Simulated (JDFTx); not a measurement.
Set up this calculation in JDFTx 1.7.0 (patched build), as the native input.

| Property | Result |
| --- | --- |
| Task | single point |
| Functional | PBE |
| Potentials or basis | PseudoDojo-SR-PBE-0.5-standard |
| Cutoff | 789 eV |
| Density cutoff | 6313 eV |
| k mesh | 9 × 9 × 9 |
| Occupations | fermi-dirac, width 0.05 eV |
| Spin | no spin polarisation |
| Bands | 19 |
| Density cutoff over wavefunction cutoff | 8 |
| Max SCF steps | 100 |
| SCF threshold on the energy | 1e-09 Ha |
| Solver of the electrons | scf |
| Further solve for the empty bands | yes |

Crystal: TaS2.

```
Ta S
1.0
     1.66881    0.96349    6.32841
    -1.66881    0.96349    6.32841
     0.00000   -1.92698    6.32841
Ta S
1 2
Direct
  0.16675 0.16675 0.16675
  0.41845 0.41845 0.41845
  0.58181 0.58181 0.58181
```

Measurements of this composition are mostly on another form, of space group No. 194.

The input as run:

TaS2.in

```
lattice \
    3.1535995531    -3.1535995531     0.0000000000 \
    1.8207315509     1.8207315509    -3.6414631018 \
   11.9589684752    11.9589684752    11.9589684752
coords-type Lattice
ion Ta     0.1667489900     0.1667489900     0.1667489900 1
ion S      0.4184459300     0.4184459300     0.4184459300 1
ion S      0.5818050800     0.5818050800     0.5818050800 1

ion-species pseudo/Ta.upf
ion-species pseudo/S.upf
elec-cutoff 29 232
elec-ex-corr gga-PBE
kpoint-folding 9 9 9
elec-smearing Fermi 0.0018374661
elec-n-bands 19
electronic-SCF nIterations 100 energyDiffThreshold 1e-09
electronic-minimize nIterations 30 energyDiffThreshold 1e-7
converge-empty-states yes
forces-output-coords Cartesian

dump-name run.$VAR
dump End Ecomponents EigStats BandEigs Kpoints Forces Stress
```

Potentials or basis: PseudoDojo-SR-PBE-0.5-standard.

Launch:

```bash
$ jdftx -c 1 -i TaS2.in -o TaS2.out
```

It gave:

```json
{"Pressure": "1.4 GPa", "Largest force": "0.183 eV/Å", "Band gap on the k mesh": "none (metal or under the smearing width)", "Loewdin charges": "Ta +0.56; S -0.17, -0.18 e"}
```

Caveat: the atomic charges don't sum to the cell's charge; the empty levels aren't tightly converged.

Wall time 12 min on 1 thread of Arm Neoverse V2 (shared host), peak memory 0.45 GiB.
